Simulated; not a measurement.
Crystal: PIr2.

```
Ir P
1.0
     0.00000    2.76750    2.76750
     2.76750    0.00000    2.76750
     2.76750    2.76750    0.00000
Ir P
2 1
Direct
  0.75000 0.75000 0.75000
  0.25000 0.25000 0.25000
  0.00000 0.00000 0.00000
```

Base run:

| Item | Value |
| --- | --- |
| Program | unnamed code |
| Functional | PBEsol |
| Potentials or basis | built-in PAW earlier set |
| Cutoff | 620 eV (not typed: the program's choice for these potentials) |
| k mesh | 8 × 8 × 8 |
| Occupations | fermi-dirac, width 0.05 eV |
| Spin | no spin polarisation |

Its results: band gap on the k mesh none (metal or under the smearing width); pressure -0.2 GPa.

Task: The run is repeated on the same cell with these changes: potentials or basis from built-in PAW earlier set to JTH PAW; cutoff from 620 eV (not typed: the program's choice for these potentials) to 840 eV (not typed: the program's choice for these potentials); valence electrons from 67 to 35. What comes out?

Result: Band gap on the k mesh none (metal or under the smearing width); pressure 0.3 GPa.

Caveats: spin-orbit coupling is left out, which moves the levels of the heavy elements; the PAW data sets come from PBE, with cores solved anew for the run's functional, which leaves a small shift of forces and pressure (some runs).

Of two timed runs behind this (PBEsol band structure; inputs of 3 atoms), the shorter needed 8.8 s of wall time and the longer 17 s, on 2 threads of Arm Neoverse V1. Launch command: `dft run input.yaml --threads 2 --pin off --max-ram 5632MiB --backend cpu --events-out ev --progress --plain --runs-dir out`. The hosts were shared, and the program was a development build.
